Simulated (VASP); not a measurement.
Runs of VASP 6.6.1 on TaF3. Symmetry: Pm-3m, No. 221, cubic system. The conventional cell has a = 3.901 Å, b = 3.901 Å, c = 3.901 Å, α = 90.00°, β = 90.00°, γ = 90.00°. Ta (site symmetry m-3m) is surrounded by 6 F at 1.95 Å. Around F (site symmetry 4/mmm) lie 2 Ta at 1.95 Å. 

| level | gap on the mesh (eV) | pressure (GPa) | relaxed volume (Å³/atom) |
| --- | --- | --- | --- |
| RPBE+D3(BJ) | none | 0.1 | 17.26 |
| RPBE | none | 0.0 | 18.01 |
| RPBE+D3 | none | 0.1 | (a) |
| RPBE+D4 | none | 0.0 | 17.72 |

Alike in all rows: task relaxation of cell and atoms; potentials or basis VASP PAW PBE potentials, release 64 (Ta_pv, F); no spin polarisation; cell relaxed; k mesh 5 × 5 × 5; cutoff (eV) 600; smearing fermi-dirac 0.05 eV.

Question: Fill in the values left out.

Answer: (a) 17.75.

Caveats: the volume moved by over 15 % at a fixed basis, so the end points are rough; the PAW data sets were made with another functional, which shifts forces and pressure a little; pairwise dispersion overbinds metals, which lowers pressure and volume (some runs).

A k mesh can miss the band edges, and the runs leave out spin-orbit coupling on Ta.

A gap of «none» marks a metal or a gap under the smearing width.

Wall time of the runs with 4 atoms in the input: RPBE+D3(BJ) cell relaxation, 22 s; RPBE+D3 cell relaxation, 25 s; RPBE+D4 cell relaxation, 25 s; RPBE cell relaxation, 25 s. They ran on one MPI rank of AMD EPYC 9R45 (Zen 5). Launch command: `mpirun -np 1 vasp_std > vasp.out`. The times give a sense of scale, and aren't a controlled comparison. The hosts were shared with other jobs.
